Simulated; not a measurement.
**Structure relaxation of CaCu5**

Theory: DFT PBE, scalar-relativistic, plane waves, PAW.

The start is a database structure of CaCu5, space group P6/mmm (No. 191).

Input of the last, converged step (default PAW datasets):

```yaml
crystal:
  lattice:
    - [5.0456281923, 0.0, 0.0]
    - [-2.5228140961, 4.3696421925, 0.0]
    - [0.0, 0.0, 4.01737319]
  atoms:
    - { symbol: Ca, position: [0.0, 0.0, 0.0] }
    - { symbol: Cu, position: [0.33333333, 0.66666667, 0.0] }
    - { symbol: Cu, position: [0.66666667, 0.33333333, 0.0] }
    - { symbol: Cu, position: [0.5, 0.0, 0.5] }
    - { symbol: Cu, position: [0.5, 0.5, 0.5] }
    - { symbol: Cu, position: [0.0, 0.5, 0.5] }
basis:
  ecutwfc: 420
kpoints:
  mp_grid: { grid: [12, 12, 10] }
hamiltonian:
  xc: pbe
scf:
  occupations: { method: gaussian, width: 0.1 }
output:
  forces: true
  stress: true
  eigenvalues: true
relax:
  adjacent_minimum: "off"
  f_tol: 0.01
  max_steps: 80
  cell: { stress_tol: 0.05 }
```

Launched as:

```bash
dft run input.yaml --threads 1 --pin off --max-ram 2560MiB --backend cpu --events-out ev --progress --plain --runs-dir out
```

It took 2.3 min on 1 thread of Intel(R) Xeon(R) Platinum 8488C (Sapphire Rapids), with other jobs on the host, peak memory 0.74 GiB.

The program printed at the end:

```
SCF converged after 8 iterations
Free energy (F): -34943.528098 eV
Harris-Foulkes:  -34943.528098 eV  (|F-HF|=1.46e-11)
Internal energy: -34943.517278 eV  (E = F + TS)
E sigma→0 (E₀):  -34943.522688 eV
Entropy (-TS):   -0.010820 eV (-1.803 meV/atom)
Fermi energy:    13.096904 eV
--- Per-component energies (eV) ---
  E_band       = -2239.142691
  E_kinetic    = 1777.686898
  E_local      = -25418.838877  (includes V_loc(G=0)·N_el)
  E_nonlocal   = 2008.018891
  E_hartree    = 11230.531917
  E_xc         = -584.403935
  E_vxc        = -748.078775  (∫ρ·V_xc dr)
  E_paw        = -9169.986660  (= ΣΔE_a)
  E_vpaw       = -2318.996351  (= ΣTr[D̂ρ^β])
  E_aug_tail   = 0.001494  (compensation charges beyond the density's cutoff)
  E_ewald      = -14786.527006
  E_smearing   = -0.010820  (= −TS)
  E_closure    = 0.000000  (closes the sum)
  Σ components = -34943.528098   (vs F -34943.528098, Δ=0.00e0)
--- Forces (eV/Å), atoms counted from 1 ---
  atom   1  Ca     0.00000000     0.00000000     0.00000000
  atom   2  Cu     0.00000000     0.00000000     0.00000000
  atom   3  Cu     0.00000000     0.00000000     0.00000000
  atom   4  Cu     0.00000000     0.00000000     0.00000000
  atom   5  Cu     0.00000000     0.00000000     0.00000000
  atom   6  Cu     0.00000000     0.00000000     0.00000000
  max |Σ_I F_I| component: 6.94e-18 eV/Å
--- Stress (GPa, compression-positive) ---
       -0.009219       0.000000       0.000000
        0.000000      -0.009219       0.000000
        0.000000       0.000000      -0.016285
  P = ⅓ Tr σ = -0.0116 GPa (-0.116 kbar)
--- Relaxed structure (4 steps of the walk, 4 accepted, 1 SCFs on fresh bases) ---
  F+E_penalty+E_count = -34943.52809843 eV   max|allowed force component| = 3.123e-17 eV/Å   (the final SCF, on the basis selected at the relaxed cell)
  cell:  # Å, volume = 91.9556 Å³
    - [5.118296, 0.000000, 0.000000]
    - [-2.559148, 4.432574, 0.000000]
    - [0.000000, 0.000000, 4.053190]
  atoms:
    - { symbol: Ca, position: [0.000000, 0.000000, 0.000000] }
    - { symbol: Cu, position: [0.333333, 0.666667, 0.000000] }
    - { symbol: Cu, position: [0.666667, 0.333333, 0.000000] }
    - { symbol: Cu, position: [0.500000, 0.000000, 0.500000] }
    - { symbol: Cu, position: [0.500000, 0.5, 0.500000] }
    - { symbol: Cu, position: [0.000000, 0.500000, 0.500000] }
```

Absolute energies hang on the potentials; compare differences alone.

The result has space group P6/mmm (No. 191). Ca has 6 Cu at 2.96 Å and 12 Cu at 3.26 Å; Cu on Wyckoff site c (2 atoms of the primitive cell) has 6 Cu at 2.51 Å, 3 Cu at 2.96 Å and 3 Ca at 2.96 Å; around Cu on Wyckoff site g (3 atoms of the primitive cell) lie 8 Cu at 2.51–2.56 Å.

Against the elements it lies at -0.13 eV/atom. Formation energies are uncorrected and refer to the elements' standard structures at the same level.

The k mesh leaves about 4 meV/atom of noise in metals.

A structure relaxed within its symmetry needn't be a true minimum.